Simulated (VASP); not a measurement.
The system is YTe.

```
Te Y
1.0
     0.00000    3.04000    3.04000
     3.04000    0.00000    3.04000
     3.04000    3.04000    0.00000
Te Y
1 1
Direct
  0.00000 0.00000 0.00000
  0.50000 0.50000 0.50000
```

| Property | Result |
| --- | --- |
| Program | VASP 6.6.1 |
| Task | single point |
| Functional | PBE |
| Potentials or basis | VASP PAW PBE potentials, release 64 (Te, Y_sv) |
| Cutoff | 520 eV |
| k mesh | 8 × 8 × 8 |
| Occupations | fermi-dirac, width 0.05 eV |
| Spin | no spin polarisation |

On this cell: pressure 3.0 GPa; largest force zero by symmetry; band gap on the k mesh none (metal or under the smearing width).

The same run follows on a disturbed copy (atoms moved at random, drawn with an rms of 0.05 Å):

```
Te Y
1.0
     0.00000    3.04000    3.04000
     3.04000    0.00000    3.04000
     3.04000    3.04000    0.00000
Te Y
1 1
Direct
  0.01398 0.99620 0.98413
  0.49002 0.49989 0.51161
```

What changes?

The energy (extrapolated to zero smearing) moves by +20.2 meV/atom; pressure 3.4 GPa; largest force 0.714 eV/Å; band gap on the k mesh none (metal or under the smearing width).

Forces on the atoms (eV/Å):
```
Te   0.600  0.065 -0.382
Y   -0.600 -0.065  0.382
```

Stress tensor (GPa, compression positive):
```
 3.84 -0.02  0.14
-0.02  2.94  0.02
 0.14  0.02  3.32
```

Cost: of two timed runs behind this (PBE single point; inputs of 2 atoms), the shorter needed 27 s of wall time and the longer 3.6 min, on one MPI rank of Intel Xeon Platinum 8488C (Sapphire Rapids). Launch command: `mpirun -np 1 vasp_std > vasp.out`. The hosts were shared with other jobs, which can slow a run.
